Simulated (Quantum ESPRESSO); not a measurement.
# TbTl (Pm-3m) in Quantum ESPRESSO: single point with PBE

Aim: the single point of TbTl with PBE.

Everything below comes from runs of Quantum ESPRESSO 7.5. Logs are shortened: lines on timing, memory, paths and dates and some standing lists are left out, and cuts for length are marked.

## (1) The crystal as given

It takes space group Pm-3m (No. 221, cubic). Conventional cell: a = 3.760 Å, b = 3.760 Å, c = 3.760 Å, α = 90.00°, β = 90.00°, γ = 90.00°. Tl (site symmetry m-3m) is surrounded by 8 Tb at 3.26 Å. Around Tb (site symmetry m-3m) lie 8 Tl at 3.26 Å.

## (2) Single point, PBE, collinear spin, ferromagnetic start

File pw.in:

```
&CONTROL
  calculation = 'scf'
  prefix = 'pwscf'
  outdir = './tmp'
  pseudo_dir = './pseudo'
  tprnfor = .true.
  tstress = .true.
  disk_io = 'nowf'
/
&SYSTEM
  ibrav = 0
  nat = 2
  ntyp = 2
  ecutwfc = 55
  ecutrho = 440
  nbnd = 27
  occupations = 'smearing'
  smearing = 'fd'
  degauss = 0.00367493
  nspin = 2
  starting_magnetization(1) = 0
  starting_magnetization(2) = 0.3947
/
&ELECTRONS
  conv_thr = 4d-10
  electron_maxstep = 120
  mixing_beta = 0.3
/
ATOMIC_SPECIES
Tl   204.3800 Tl_pbe_v1.2.uspp.F.UPF
Tb   158.9254 Tb.paw.z_19.atompaw.wentzcovitch.v1.2.upf
CELL_PARAMETERS angstrom
   3.7600000000    0.0000000000    0.0000000000
   0.0000000000    3.7600000000    0.0000000000
   0.0000000000    0.0000000000    3.7600000000
ATOMIC_POSITIONS crystal
Tl     0.5000000000    0.5000000000    0.5000000000
Tb     0.0000000000    0.0000000000    0.0000000000
K_POINTS automatic
7 7 7 0 0 0
```

Potentials or basis: SSSP 1.3 efficiency PBE.

Launch:

```sh
OMP_NUM_THREADS=1 pw.x -in pw.in > pw.out
```

pw.out:

```text
This program is part of the open-source Quantum ESPRESSO suite
     for quantum simulation of materials; please cite
         "P. Giannozzi et al., J. Phys.:Condens. Matter 21 395502 (2009);
         "P. Giannozzi et al., J. Phys.:Condens. Matter 29 465901 (2017);
         "P. Giannozzi et al., J. Chem. Phys. 152 154105 (2020);
     in publications or presentations arising from this work. More details at

     file Tb.paw.z_19.atompaw.wentzcovitch.v1.2.upf: wavefunction(s)  6S 0P 5D 0D 4F 0F renormalized
     Message from routine setup:
     using ibrav=0 with symmetry is DISCOURAGED, use correct ibrav instead

     G-vector sticks info
     --------------------
     sticks:   dense  smooth     PW     G-vecs:    dense   smooth      PW
     Sum        1765     885    261                55803    19837    3191

     Using Slab Decomposition

     bravais-lattice index     =            0
     lattice parameter (alat)  =       7.1054  a.u.
     unit-cell volume          =     358.7238 (a.u.)^3
     number of atoms/cell      =            2
     number of atomic types    =            2
     number of electrons       =        32.00
     number of Kohn-Sham states=           27
     kinetic-energy cutoff     =      55.0000  Ry
     charge density cutoff     =     440.0000  Ry
     scf convergence threshold =      4.0E-10
     mixing beta               =       0.3000
     number of iterations used =            8  plain     mixing
     Exchange-correlation= SLA PW PBX PBC
                           (   1   4   3   4   0   0   0)

     celldm(1)=   7.105370  celldm(2)=   0.000000  celldm(3)=   0.000000
     celldm(4)=   0.000000  celldm(5)=   0.000000  celldm(6)=   0.000000

     crystal axes: (cart. coord. in units of alat)
               a(1) = (   1.000000   0.000000   0.000000 )
               a(2) = (   0.000000   1.000000   0.000000 )
               a(3) = (   0.000000   0.000000   1.000000 )

     reciprocal axes: (cart. coord. in units 2 pi/alat)
               b(1) = (  1.000000  0.000000  0.000000 )
               b(2) = (  0.000000  1.000000  0.000000 )
               b(3) = (  0.000000  0.000000  1.000000 )

     PseudoPot. # 1 for Tl read from file:
     Tl_pbe_v1.2.uspp.F.UPF
     Pseudo is Ultrasoft + core correction, Zval = 13.0
     Generated by new atomic code, or converted to UPF format
     Using radial grid of  899 points,  6 beta functions with:
                l(1) =   0
                l(2) =   0
                l(3) =   1
                l(4) =   1
                l(5) =   2
                l(6) =   2
     Q(r) pseudized with  6 coefficients,  rinner =    1.100   1.100   1.100
                                                       1.100   1.100

     PseudoPot. # 2 for Tb read from file:
     Tb.paw.z_19.atompaw.wentzcovitch.v1.2.upf
     Pseudo is Projector augmented-wave + core cor, Zval = 19.0
     Generated using ATOMPAW code
     Shape of augmentation charge: BESSEL
     Using radial grid of 1111 points,  8 beta functions with:
                l(1) =   0
                l(2) =   0
                l(3) =   1
                l(4) =   1
                l(5) =   2
                l(6) =   2
                l(7) =   3
                l(8) =   3
     Q(r) pseudized with 0 coefficients

     atomic species   valence    mass     pseudopotential
     Tl               13.00   204.38000     Tl( 1.00)
     Tb               19.00   158.92540     Tb( 1.00)

     Starting magnetic structure
     atomic species   magnetization
     Tl              0.000
     Tb              0.395

     48 Sym. Ops., with inversion, found

   Cartesian axes

     site n.     atom                  positions (alat units)
         1        Tl     tau(   1) = (   0.5000000   0.5000000   0.5000000  )
         2        Tb     tau(   2) = (   0.0000000   0.0000000   0.0000000  )

     number of k points=    20  Fermi-Dirac smearing, width (Ry)=  0.0037
                       cart. coord. in units 2pi/alat
        k(    1) = (   0.0000000   0.0000000   0.0000000), wk =   0.0029155
        k(    2) = (   0.0000000   0.0000000   0.1428571), wk =   0.0174927
        k(    3) = (   0.0000000   0.0000000   0.2857143), wk =   0.0174927
        k(    4) = (   0.0000000   0.0000000   0.4285714), wk =   0.0174927
        k(    5) = (   0.0000000   0.1428571   0.1428571), wk =   0.0349854
        k(    6) = (   0.0000000   0.1428571   0.2857143), wk =   0.0699708
[... 12 lines left out ...]
        k(   19) = (   0.2857143   0.4285714   0.4285714), wk =   0.0699708
        k(   20) = (   0.4285714   0.4285714   0.4285714), wk =   0.0233236

     Dense  grid:    55803 G-vectors     FFT dimensions: (  48,  48,  48)

     Smooth grid:    19837 G-vectors     FFT dimensions: (  36,  36,  36)

     Check: negative core charge=   -0.000002
     Generating pointlists ...
     new r_m :   0.3572 (alat units)  2.5383 (a.u.) for type    1
     new r_m :   0.3572 (alat units)  2.5383 (a.u.) for type    2

     Initial potential from superposition of free atoms

     starting charge      31.9907, renormalised to      32.0000

     negative rho (up, down):  2.476E-02 2.505E-02
     Starting wfcs are   41 randomized atomic wfcs

     Self-consistent Calculation

     iteration #  1     ecut=    55.00 Ry     beta= 0.30
     Davidson diagonalization with overlap
     ethr =  1.00E-02,  avg # of iterations =  6.3

     negative rho (up, down):  2.516E-02 2.530E-02
[... 223 lines left out ...]
     iteration # 20     ecut=    55.00 Ry     beta= 0.30
     Davidson diagonalization with overlap
     ethr =  4.40E-12,  avg # of iterations =  4.0

     negative rho (up, down):  2.669E-02 2.629E-02

     Magnetic moment per site  (integrated on atomic sphere of radius R)
     atom   1 (R=0.357)  charge= 11.8303  magn= -0.0259
     atom   2 (R=0.357)  charge= 17.0737  magn=  5.9373

     End of self-consistent calculation

 ------ SPIN UP ------------

          k = 0.0000 0.0000 0.0000 (  2517 PWs)   bands (ev):

   -32.5068  -9.0497  -9.0497  -9.0497   2.1776   2.1776   2.4229   2.4229
     2.4229   4.8456   9.7290   9.7290   9.7290   9.7342   9.7342   9.7342
    10.6819  13.5401  13.5401  17.2926  17.2926  17.2926  17.8567  17.8567
    17.8567  19.2551  25.4818
[... 129 lines left out ...]
   -32.4767  -9.2398  -9.2398  -9.2396   2.2838   2.3047   2.3047   2.6219
     2.6219   8.7963   9.7253   9.7253   9.7259   9.7689   9.7689   9.7759
    10.7375  11.5327  11.5327  12.4761  17.4603  17.4941  17.4941  19.9435
    19.9435  21.4648  22.7474

 ------ SPIN DOWN ----------

          k = 0.0000 0.0000 0.0000 (  2517 PWs)   bands (ev):

   -29.8952  -7.1129  -7.1129  -7.1129   2.1758   2.1758   2.4129   2.4129
     2.4129   4.9871  13.7334  14.0169  14.0169  14.0169  14.4938  14.4938
    14.5344  14.5344  14.5344  17.5901  17.5901  17.5901  18.6269  18.6269
    18.6269  19.9383  25.8575
[... 129 lines left out ...]
   -29.8587  -7.3341  -7.3341  -7.3335   2.2938   2.3174   2.3174   2.6167
     2.6167   8.8745  11.7356  11.7356  12.3624  14.0246  14.0777  14.0809
    14.0809  14.6340  14.6446  14.6446  18.2223  18.4936  18.4936  21.0879
    21.0879  22.1469  23.4566

     the Fermi energy is    13.9553 ev

!    total energy              =    -873.81033606 Ry
     estimated scf accuracy    <          1.3E-10 Ry
     smearing contrib. (-TS)   =      -0.00374704 Ry
     internal energy E=F+TS    =    -873.80658902 Ry

     The total energy is F=E-TS. E is the sum of the following terms:
     one-electron contribution =    -138.99411125 Ry
     hartree contribution      =      94.32585143 Ry
     xc contribution           =     -88.02678089 Ry
     ewald contribution        =    -267.39268640 Ry
     one-center paw contrib.   =    -473.71886191 Ry

     total magnetization       =     6.09 Bohr mag/cell
     absolute magnetization    =     6.17 Bohr mag/cell

     convergence has been achieved in  20 iterations

     negative rho (up, down):  2.669E-02 2.629E-02

     Forces acting on atoms (cartesian axes, Ry/au):

     atom    1 type  1   force =     0.00000000    0.00000000    0.00000000
     atom    2 type  2   force =     0.00000000    0.00000000    0.00000000

     Total force =     0.000000     Total SCF correction =     0.000000

     Computing stress (Cartesian axis) and pressure

     negative rho (up, down):  2.669E-02 2.629E-02
          total   stress  (Ry/bohr**3)                   (kbar)     P=       31.27
   0.00021259   0.00000000   0.00000000           31.27        0.00        0.00
   0.00000000   0.00021259   0.00000000            0.00       31.27        0.00
   0.00000000   0.00000000   0.00021259            0.00        0.00       31.27

=------------------------------------------------------------------------------=
   JOB DONE.
=------------------------------------------------------------------------------=
```

Wall time 2.3 min (1 thread of Arm Neoverse V2, shared host); peak memory 0.61 GiB.

What came out:

* Free energy: -11888.7953 eV
* Pressure: 3.1 GPa
* Band gap on the k mesh: none (metal or under the smearing width)
* Net moment: 6.09 μB per cell
* Absolute moment: 6.17 μB per cell
* Site moments: Tl -0.03; Tb +5.94 μB
* Valence electrons inside the program's atomic spheres: Tl 11.83; Tb 17.07

Levels at points of the mesh, in eV from the Fermi level:
Spin up:
```csv
k point,band 15,band 16,band 17,band 18,band 19,band 20,band 21,band 22,band 23,band 24
"(0.00, 0.00, 0.00)",-4.22,-4.22,-3.27,-0.42,-0.42,3.34,3.34,3.34,3.90,3.90
```
Spin down:
| k point | band 10 | band 11 | band 12 | band 13 | band 14 | band 15 | band 16 | band 17 |
| --- | --- | --- | --- | --- | --- | --- | --- | --- |
| (0.00, 0.00, 0.00) | -8.97 | -0.22 | 0.06 | 0.06 | 0.06 | 0.54 | 0.54 | 0.58 |

Caveat: the magnetic or orbital state may not be the lowest; without U or exact exchange the f levels are misplaced, which can close gaps and shift moments and volumes. The run has no spin-orbit coupling, so splittings on Tb, Tl are missing.
